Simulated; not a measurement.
**InPt3 under strains and displacements**

These are results of DFT PBE, scalar-relativistic, plane waves, PAW, not measurements.

Plane waves to 420 eV, a k mesh through Γ of 10×10×10 on the computed 4-atom cell and Gaussian smearing (0.10 eV); no spin polarisation.

Reference cell:

```yaml
crystal:
  lattice:
    - [3.98800, 0.00000, 0.00000]
    - [0.00000, 3.98800, 0.00000]
    - [0.00000, 0.00000, 3.98800]
  atoms:
    - { symbol: In, position: [0.00000, 0.00000, 0.00000] }
    - { symbol: Pt, position: [0.50000, 0.50000, 0.00000] }
    - { symbol: Pt, position: [0.00000, 0.50000, 0.50000] }
    - { symbol: Pt, position: [0.50000, 0.00000, 0.50000] }
```

Each variant moves atoms of this cell by the vectors given, if any (Å), and then applies a symmetric strain (tensor components, Cartesian axes). The reference cell isn't relaxed at this level. Energies are per atom at zero smearing, counted from the lowest variant. Pressure is positive in compression.

1. strain (xx yy zz yz xz xy, %) 3.23 3.23 3.23 0.00 0.00 0.00
2. strain (xx yy zz yz xz xy, %) 2.03 2.03 -3.97 0.00 0.00 0.00; moves: In1 (0.000, 0.000, -0.101); Pt2 (0.000, 0.000, 0.166); Pt3 (0.000, 0.000, -0.033); Pt4 (0.000, 0.000, -0.033)
3. strain (xx yy zz yz xz xy, %) 4.46 4.46 4.46 0.00 0.00 0.00
4. strain (xx yy zz yz xz xy, %) -3.88 -3.88 -3.88 0.00 0.00 0.00
5. strain (xx yy zz yz xz xy, %) 2.71 2.71 2.71 0.00 0.00 0.00

| variant | ΔE (meV/atom) | P (GPa) | largest force (eV/Å) | space group |
| --- | --- | --- | --- | --- |
| 1 | 12.1 | -8.49 | 0.00 | Pm-3m |
| 2 | 80.2 | 13.13 | 2.27 | P4mm |
| 3 | 55.6 | -13.24 | 0.00 | Pm-3m |
| 4 | 318.1 | 50.01 | 0.00 | Pm-3m |
| 5 | 0.0 | -6.16 | 0.00 | Pm-3m |

Spin–orbit coupling is left out, which can shift energies with elements as heavy as these.

Time and hardware: 5 timed runs behind this (PBE single point; inputs of 4 atoms) needed 7.2 to 29 s of wall time each (median 8.7 s), on one thread (processor not recorded). The program was a development build.
